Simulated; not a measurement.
## TiCo: the effect of target pressure

Crystal: TiCo.

```xyz
2
Lattice="2.9861 0.0000 0.0000 0.0000 2.9861 0.0000 0.0000 0.0000 2.9861" Properties=species:S:1:pos:R:3 pbc="T T T"
Co    1.4931    1.4931    1.4931
Ti    0.0000    0.0000    0.0000
```

The cell comes from a database or a generator and needn't be the stable form of this composition.

Alike in all runs:

| Item | Value |
| --- | --- |
| Program | unnamed code |
| Task | relaxation of cell and atoms |
| Functional | PBEsol |
| Potentials or basis | all-electron LAPW, scalar-relativistic |
| Basis error allowed | 0.001 eV/atom |
| k mesh | 9 × 9 × 9 |
| Occupations | fermi-dirac, width 0.05 eV |
| Spin | collinear spin, ferromagnetic start |
| Starting moments | [2.0, 1.0] μB |

Each run relaxes the cell or the atoms first.

**Question.** One run gave: relaxed volume 12.36 Å³/atom; moment 0.58 μB. Which target pressure did it use?
A. 10 GPa
B. 5 GPa
C. 20 GPa
D. 0 GPa
E. 30 GPa

**Answer.** B.

| target pressure | relaxed volume (Å³/atom) | moment (μB) |
| --- | --- | --- |
| 0 GPa | 12.68 | 0.63 |
| 5 GPa | 12.36 | 0.58 |
| 10 GPa | 12.08 | 0.54 |
| 20 GPa | 11.61 | 0.49 |
| 30 GPa | 11.21 | 0.46 |

Caveats: the volume moved by over 15 % (some runs).

Run times: 5 timed runs behind this (PBEsol cell relaxation; inputs of 2 atoms) took 35 to 43 s of wall time each (median 43 s), on 2 threads of Arm Neoverse V2. Launch command: `dft run input.yaml --threads 2 --pin off --max-ram 6144MiB --backend cpu --events-out ev --progress --plain --runs-dir out`. The hosts were shared, so the times are rough. The program was a development build.
